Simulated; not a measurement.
# WO2: how well frozen cores do, part 2 of 2

Does the method matter for WO2? The same cell, functional and mesh are run with full-potential LAPW, frozen-core PAW and all-electron PAW on datasets made for the crystal.

DFT PBE; a database cell (COD). «Crystal datasets» are all-electron PAW datasets made for this crystal. The steps go on from the part before.

**3. Frozen-core PAW**

Contents of input.yaml:

```yaml
crystal:
  lattice:
    - [4.86, 0.0, 0.0]
    - [0.0, 4.86, 0.0]
    - [0.0, 0.0, 2.77]
  atoms:
    - { symbol: W, position: [0.0, 0.0, 0.0] }
    - { symbol: W, position: [0.5, 0.5, 0.5] }
    - { symbol: O, position: [0.3, 0.3, 0.0] }
    - { symbol: O, position: [0.2, 0.8, 0.5] }
    - { symbol: O, position: [0.7, 0.7, 0.0] }
    - { symbol: O, position: [0.8, 0.2, 0.5] }
kpoints:
  mp_grid: { grid: [6, 6, 11] }
  band_path:
    path:
      - [0.0, 0.0, 0.0]
      - [0.0, 0.5, 0.0]
      - [0.5, 0.5, 0.0]
      - [0.0, 0.0, 0.0]
      - [0.0, 0.0, 0.5]
      - [0.0, 0.5, 0.5]
      - [0.5, 0.5, 0.5]
      - [0.0, 0.0, 0.5]
      - [0.0, 0.5, 0.0]
    npoints: 8
scf:
  occupations: { method: fermi_dirac, width: 0.08 }
hamiltonian:
  xc: pbe
  pseudopotentials: { kind: paw }
output:
  forces: true
  stress: true
  eigenvalues: true
  efg: { contact_densities: true }
  populations: true
  bader: true
  dos: { projected: true, de: 0.2, e_range: [-14, 8] }
```

What it wrote:

```text
W: output.efg is read without spin–orbit coupling, which moves field gradients at and beside such atoms by some per cent and up to a factor of two; PAW files take it under magnetization.noncollinear and magnetization.spin_orbit
Engine: dft
Pseudopotentials: kind: paw
Pseudopotential: W, paw, valence charge 14, recommended cutoff 420 eV (normal)
Pseudopotential: O, paw, valence charge 6, recommended cutoff 420 eV (normal)
Functional definition: PBE
  parameter kappa = 0.804
  parameter beta = 0.06672455060314922
  exchange = pbe_x(kappa = kappa, mu = beta*pi^2/3)
  correlation = pbe_c(beta = beta)
Crystal: 6 atoms, lattice volume = 65.426 Å³
Basis set: ecut = 420 eV, 1293 PW (Γ), exchange–correlation on 72×72×40 points (8 copies of the dense FFT grid, shifted against one another)
Bands: 32, of which v1, the nominal top of the filled ones, is band 26 counted from 1 (25 counted from 0)
Symmetry: 16 space group operations
Space group: P42/mnm (ITA 136), of the structure as read, at distance tolerance 4.0e-5 Å
k-points: 60 of 396
Non-local potential: W, projectors of the file, l = 0: 3, l = 1: 2, l = 2: 2, l = 3: 1
Non-local potential: O, projectors of the file, l = 0: 2, l = 1: 2, l = 2: 1
PAW form: soft (Blöchl's): semilocal exchange-correlation on the pseudo side does not see the compensation charge
PAW one-centre angular grid: W, 590 points (default); XC on 64 Gauss nodes
PAW one-centre angular grid: O, 110 points (default); XC on 64 Gauss nodes
Initial density: superposition of atomic densities (neutral atoms: chi_scale 0, normalization atom), corrected by the library's trained network
Initial wavefunctions: pseudopotential atomic-orbital guess
Functional: x = pbe(κ = 0.804, μ = 0.2195149727645171), c = pbe(β = 0.06672455060314922)
SCF iter   1: F=—  HF=-23039.563392 eV  |F-HF|=—  |Δ(HF+E_count)|=         —  Δρ=8.22e-3  dr2=2.91e-2  ethr=1.77e-3  ⟨swp⟩=5.9  Hψ=8220  notcnv=0
preconditioner: auto → LDOS  [metal: Δε(μ)=0.017 eV  Ē_g=11.615 eV  σ=0.080 eV  W_gap=0.05  n_scr=22 (ndim 8)  ℏωp=27.5 eV  f_vac=0.045  D(μ)=2.73/eV (n_scr^D=22)  β→1.0]
SCF iter   2: F=—  HF=-23039.560163 eV  |F-HF|=—  |Δ(HF+E_count)|=   3.23e-3  Δρ=3.93e-3  dr2=7.09e-3  ethr=5.60e-5  ⟨swp⟩=2.2  Hψ=4172  notcnv=0
SCF iter   3: F=—  HF=-23039.558011 eV  |F-HF|=—  |Δ(HF+E_count)|=   2.15e-3  Δρ=8.46e-4  dr2=3.09e-4  ethr=1.36e-5  ⟨swp⟩=2.5  Hψ=3523  notcnv=0
SCF iter   4: F=—  HF=-23039.557977 eV  |F-HF|=—  |Δ(HF+E_count)|=   3.46e-5  Δρ=2.57e-4  dr2=3.58e-5  ethr=5.93e-7  ⟨swp⟩=2.2  Hψ=3007  notcnv=0
SCF iter   5: F=—  HF=-23039.557888 eV  |F-HF|=—  |Δ(HF+E_count)|=   8.93e-5  Δρ=4.34e-5  dr2=6.62e-7  ethr=6.89e-8  ⟨swp⟩=2.2  Hψ=2898  notcnv=0
SCF iter   6: F=-23039.557888 eV  HF=-23039.557888 eV  |F-HF|=5.81e-9  |Δ(HF+E_count)|=   4.01e-7  Δρ=6.54e-6  dr2=1.16e-8  ethr=1.92e-10  ⟨swp⟩=6.6  Hψ=8884  notcnv=0
SCF 1 converged in 6 iterations: F = -23039.557888 eV  dr2 = 1.16e-8
NSCF: frozen V_eff on 65 k-points
SCF converged after 6 iterations
Free energy (F): -23039.557888 eV
Harris-Foulkes:  -23039.557888 eV  (|F-HF|=5.81e-9)
Internal energy: -23039.499418 eV  (E = F + TS)
E sigma→0 (E₀):  -23039.528653 eV
Entropy (-TS):   -0.058470 eV (-9.745 meV/atom)
Fermi energy:    15.304521 eV
--- Per-component energies (eV) ---
  E_band       = -324.047330
  E_kinetic    = 1613.128090
  E_local      = -3149.459581  (includes V_loc(G=0)·N_el)
  E_nonlocal   = 193.804086
  E_hartree    = 1133.706531
  E_xc         = -828.820063
  E_vxc        = -853.993419  (∫ρ·V_xc dr)
  E_paw        = -17759.246204  (= ΣΔE_a)
  E_vpaw       = -394.946147  (= ΣTr[D̂ρ^β])
  E_aug_tail   = 0.009656  (compensation charges beyond the density's cutoff)
  E_ewald      = -4242.621933
  E_smearing   = -0.058470  (= −TS)
  E_closure    = 0.000000  (closes the sum)
  Σ components = -23039.557888   (vs F -23039.557888, Δ=0.00e0)
--- Forces (eV/Å), atoms counted from 1 ---
  atom   1  W      0.00000000    -0.00000000     0.00000000
  atom   2  W      0.00000000     0.00000000     0.00000000
  atom   3  O     -2.56196981    -2.56196981     0.00000000
  atom   4  O      2.56196981    -2.56196981     0.00000000
  atom   5  O      2.56196981     2.56196981     0.00000000
  atom   6  O     -2.56196981     2.56196981     0.00000000
  max |Σ_I F_I| component: 8.88e-16 eV/Å
--- Stress (GPa, compression-positive) ---
       17.942182       0.000000       0.000000
        0.000000      17.942182       0.000000
        0.000000       0.000000      26.091552
  P = ⅓ Tr σ = 20.6586 GPa (206.586 kbar)
--- PAW observables at the nuclei: V_zz in 10²¹ V/m², potentials from the cell's mean, atoms counted from 1 ---
  atom   1  W  V_zz =   +35.886639   η = 0.6068   by run symmetry: allowed
            electrostatic potential = -14809.523341 V   contact ρ = 8821993.990218 e/Å³
  atom   2  W  V_zz =   +35.886639   η = 0.6068   by run symmetry: allowed
            electrostatic potential = -14809.523341 V   contact ρ = 8821993.990218 e/Å³
  atom   3  O  V_zz =    +2.707666   η = 0.1798   by run symmetry: allowed
            electrostatic potential = -630.247211 V   contact ρ = 2156.360720 e/Å³
  atom   4  O  V_zz =    +2.707666   η = 0.1798   by run symmetry: allowed
            electrostatic potential = -630.247211 V   contact ρ = 2156.360720 e/Å³
  atom   5  O  V_zz =    +2.707666   η = 0.1798   by run symmetry: allowed
            electrostatic potential = -630.247211 V   contact ρ = 2156.360720 e/Å³
  atom   6  O  V_zz =    +2.707666   η = 0.1798   by run symmetry: allowed
            electrostatic potential = -630.247211 V   contact ρ = 2156.360720 e/Å³
--- Band table (eV; the first three rows and the last of 60) ---
  k-point 0: bands = ["-60.3769", "-60.3726", "-24.8199", "-24.8199", "-24.6725", "-24.6725", "-24.4297", "-24.4049", "-6.9263", "-5.9682", "-4.7131", "-4.7131", "4.7510", "5.1987", "6.2739", "7.7495", "7.7495", "8.8587", "8.8587", "10.3479", "10.7350", "10.7350", "11.0581", "11.1418", "13.0630", "13.1621", "15.2101", "15.8562", "15.8562", "18.2351", "18.4804", "18.6441"]
  k-point 1: bands = ["-60.3722", "-60.3680", "-24.8067", "-24.8067", "-24.6616", "-24.6616", "-24.5154", "-24.4923", "-6.7912", "-5.8611", "-4.7959", "-4.7959", "4.9735", "5.3814", "6.3910", "7.4348", "7.4348", "9.2098", "9.2098", "9.8622", "10.5381", "10.5884", "10.5884", "11.1709", "13.3949", "13.5300", "15.0923", "15.7559", "15.7559", "18.4787", "18.4980", "18.8218"]
  k-point 2: bands = ["-60.3594", "-60.3558", "-24.7726", "-24.7726", "-24.7398", "-24.7211", "-24.6306", "-24.6306", "-6.4241", "-5.5813", "-5.0186", "-5.0186", "5.5849", "5.8691", "6.7371", "7.0381", "7.0381", "8.8407", "9.4791", "9.6690", "9.6690", "10.1595", "10.1595", "11.2062", "14.1263", "14.3691", "14.8077", "15.6412", "15.6412", "18.0772", "19.0537", "19.5762"]
  k-point 59: bands = ["-60.3172", "-60.3172", "-25.4131", "-25.4131", "-24.6777", "-24.6777", "-24.5124", "-24.5124", "-5.7862", "-5.7862", "-4.8741", "-4.8741", "6.5248", "6.5248", "6.7389", "6.7389", "7.7722", "7.7722", "7.9042", "7.9042", "10.1384", "10.1384", "10.6787", "10.6787", "15.1089", "15.1089", "15.3255", "15.3255", "18.1316", "18.1316", "20.3419", "20.3419"]
--- Löwdin populations: 6 sites ---
  site symbol       q [e]
     0      W     12.6586
     1      W     12.6586
     2      O      6.6171
     3      O      6.6171
     4      O      6.6171
     5      O      6.6171
  spilling = 0.004122 (of n_electrons = 52.000000)
--- Bader charges: 6 sites ---
  site symbol  charge [e]  shift [e]
     0      W      2.3456     0.0024
     1      W      2.3456     0.0024
     2      O     -1.1728     0.0012
     3      O     -1.1728     0.0012
     4      O     -1.1728     0.0012
     5      O     -1.1728     0.0012
  estimated error of the sums over rays = 3.1e-4 e
```

Run time: 38 s. Hardware: 2 threads, shared host.

Read from it: pressure 20.66 GPa; no gap; largest force 3.623 eV/Å; Vzz W1 35.9 (η = 0.61), O3 2.71 (η = 0.18) (10²¹ V/m²).

| atom | Bader charge (e) | basin volume (Å³) |
| --- | --- | --- |
| W1 | +2.35 | 10.52 |
| O3 | -1.17 | 11.10 |

**4. All-electron PAW on datasets made for the crystal**

Changes to input.yaml since step 3:

```diff
@@ -30,3 +30,3 @@
   xc: pbe
-  pseudopotentials: { kind: paw }
+  pseudopotentials: { kind: all_electron, datasets: crystal }
 output:
@@ -36,4 +36 @@
   efg: { contact_densities: true }
-  populations: true
-  bader: true
-  dos: { projected: true, de: 0.2, e_range: [-14, 8] }
```

What it wrote, shortened:

```text
[...]
band count auto-derived: 51 (N_el = 80.0; filled up to band 40; 48 by the electrons, moments and atoms)
W: output.efg is read without spin–orbit coupling, which moves field gradients at and beside such atoms by some per cent and up to a factor of two; PAW files take it under magnetization.noncollinear and magnetization.spin_orbit
[...]
[... 1 set-up line as earlier in the session ...]
Pseudopotential: W, paw, valence charge 28, recommended cutoff 580 eV (normal), Koelling and Harmon's equation, gaussian nucleus
Pseudopotential: O, paw, valence charge 6, recommended cutoff 580 eV (normal), Koelling and Harmon's equation, gaussian nucleus
[... 1 set-up line as earlier in the session ...]
[...]
Crystal: 6 atoms, lattice volume = 65.426 Å³
Basis set: ecut = 580 eV, 2079 PW (Γ), exchange–correlation on 80×80×48 points (8 copies of the dense FFT grid, shifted against one another)
[...]
--- Stress (GPa, compression-positive) ---
       18.027235       0.000000       0.000000
        0.000000      18.027235       0.000000
        0.000000       0.000000      26.277798
  P = ⅓ Tr σ = 20.7774 GPa (207.774 kbar)
--- PAW observables at the nuclei: V_zz in 10²¹ V/m², potentials from the cell's mean, atoms counted from 1 ---
  atom   1  W  V_zz =   +34.565195   η = 0.6516   by run symmetry: allowed
            electrostatic potential = -14809.316503 V   contact ρ = 8817652.528624 e/Å³
  atom   2  W  V_zz =   +34.565195   η = 0.6516   by run symmetry: allowed
            electrostatic potential = -14809.316503 V   contact ρ = 8817652.528624 e/Å³
[...]
            electrostatic potential = -630.264362 V   contact ρ = 2156.883112 e/Å³
[...]
            electrostatic potential = -630.264362 V   contact ρ = 2156.883112 e/Å³
[...]
            electrostatic potential = -630.264362 V   contact ρ = 2156.883112 e/Å³
[...]
            electrostatic potential = -630.264362 V   contact ρ = 2156.883112 e/Å³
--- Band table (eV; the first three rows and the last of 60) ---
[...]
```

Run time: 69 s. Hardware: 2 threads, shared host.

Result: pressure 20.78 GPa; no gap; largest force 3.622 eV/Å; Vzz W1 34.6 (η = 0.65), O3 2.61 (η = 0.16) (10²¹ V/m²).

| atom | contact density (e/Å³) |
| --- | --- |
| W1 | 8817653 |
| O3 | 2156.883 |

**5. Comparison**

| method | pressure (GPa) | largest force (eV/Å) | Vzz W1 (10²¹ V/m²) | Vzz O3 (10²¹ V/m²) | SCF cycles, all passes |
| --- | --- | --- | --- | --- | --- |
| LAPW | 20.78 | 3.622 | – | – | 8 |
| PAW | 20.66 | 3.623 | 35.89 | 2.71 | 6 |
| crystal datasets | 20.78 | 3.622 | 34.57 | 2.61 | 10 |

**6. What came out**

This closing draws on all 2 parts.

```
           quantity                                               value
           pressure   LAPW 20.78, PAW 20.66, crystal datasets 20.78 GPa
         gap (LAPW)                                                none
      largest force  LAPW 3.622, PAW 3.623, crystal datasets 3.622 eV/Å
Bader charges (PAW)                                W1 +2.35, O3 -1.17 e
```

What this shows: The pressure of 20.8 GPa pushes the cell to expand, with the atoms held in place. There is no gap at this level; the crystal is a metal here. Within 0.3 eV of the Fermi level the largest projected share is W 5d (79 %). The projection holds only the free atom's occupied shells (W 6s, W 5d, O 2s, O 2p in this range). The field gradient at W1, the largest by crystal datasets, is 35.89 by PAW and 34.57 by crystal datasets (10²¹ V/m²), within 5 %. No spin–orbit coupling: at heavy atoms the gradients can be off by tens of per cent for that reason. In pressure, PAW differs from LAPW by -0.12 GPa. The forces differ by at most 1 meV/Å in a component, on a largest force of 3.622 eV/Å. The price, with the outputs that each input asks for: 2.2 min for LAPW against 38 s for PAW, about 3 to one. Spin-orbit coupling is left out, though the cell holds W; in elements this heavy it can shift bands and gaps by tenths of an eV.
